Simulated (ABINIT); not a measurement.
# MgSe: single point with PBE

The system is MgSe.

```
Se Mg
1.0
     0.00000    2.72550    2.72550
     2.72550    0.00000    2.72550
     2.72550    2.72550    0.00000
Se Mg
1 1
Direct
  0.50000 0.50000 0.50000
  0.00000 0.00000 0.00000
```

```json
{"Program": "ABINIT 10.8.3 (patched build)", "Task": "single point", "Functional": "PBE", "Potentials or basis": "PseudoDojo NC SR PBE v0.4.1 standard", "Cutoff": "1088 eV", "k mesh": "6 × 6 × 6", "Occupations": "fermi-dirac, width 0.05 eV", "Spin": "no spin polarisation"}
```

The pressure is 1.9 GPa. The band gap on the k mesh is 1.81 eV, indirect (least direct gap 2.60 eV) and the valence electrons inside the program's atomic spheres are Se 13.34; Mg 8.25.

Levels at points of the mesh, in eV from the valence-band top:
```
           k point  band 9  band 10  band 11  band 12  band 13  band 14  band 15  band 16  band 17
(0.00, 0.00, 0.00)  -42.16   -12.95     0.00     0.00     0.00     2.60     7.45     7.45     7.45
(0.50, 0.00, 0.00)  -42.16   -11.82    -4.95    -0.58    -0.58     3.83     6.11     6.11     8.66
(0.50, 0.50, 0.00)  -42.16   -11.50    -4.26    -1.78    -1.78     1.81     3.98    11.74    12.20
```

Run time: 7.3 s on 4 MPI ranks on Arm Neoverse V2 (shared host), peak memory 0.32 GiB a rank.

A k mesh can miss the band edges. As with any semilocal functional, this PBE gap is likely too small.
